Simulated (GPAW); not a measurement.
CrB2:

```
Cr B
1.0
     2.97000    0.00000    0.00000
    -1.48500    2.57210    0.00000
     0.00000    0.00000    3.07000
Cr B
1 2
Cartesian
  0.0000 0.0000 0.0000
  1.4850 0.8574 1.5350
  0.0000 1.7147 1.5350
```

| Property | Result |
| --- | --- |
| Program | GPAW 26.7.0 |
| Task | single point |
| Functional | PBEsol |
| Potentials or basis | PAW data sets generated in the run's folder for this functional |
| Cutoff | 800 eV |
| Basis | pw |
| k mesh | 10 × 10 × 9 |
| Occupations | fermi-dirac, width 0.05 eV |
| Spin | collinear spin, ferromagnetic start |
| Starting moments | [3.0, 0.0, 0.0] μB |

On this cell: pressure -9.5 GPa; largest force under 0.003 eV/Å; net moment 1.23 μB per cell; site moments Cr +1.21; B -0.01 μB; band gap on the k mesh none (metal or under the smearing width).

The same run follows on a disturbed copy (atoms moved at random, drawn with an rms of 0.05 Å):

```
Cr B
1.0
     2.97000    0.00000    0.00000
    -1.48500    2.57210    0.00000
     0.00000    0.00000    3.07000
Cr B
1 2
Direct
  0.00986 0.02030 0.00282
  0.66741 0.34116 0.48486
  0.33311 0.65366 0.51382
```

Question: What does the disturbed cell give?

Answer: The energy (extrapolated to zero smearing) moves by +22.3 meV/atom; pressure -8.8 GPa; largest force 1.323 eV/Å; net moment 1.20 μB per cell; site moments Cr +1.17; B -0.01 μB; band gap on the k mesh none (metal or under the smearing width).

Forces in eV/Å, atoms in the order of the input:
```
Cr   0.040 -0.551 -0.091
B    0.528 -0.573  0.496
B   -0.567  1.124 -0.405
```

Stress tensor (GPa, compression positive):
```
 -5.04  -1.62   0.03
 -1.62  -9.30  -0.07
  0.03  -0.07 -11.92
```

Caveats: a cell with one magnetic atom can't hold antiferromagnetic order, which such compounds often take.

Of two timed runs behind this (PBEsol single point; inputs of 3 atoms), the shorter took 37 s of wall time and the longer 4.4 min, on 1 to 4 threads or MPI ranks of Intel Xeon 6975P-C (Granite Rapids) or Intel Xeon at 2.5 GHz (Skylake/Cascade Lake). The hosts were shared with other jobs, which can slow a run.
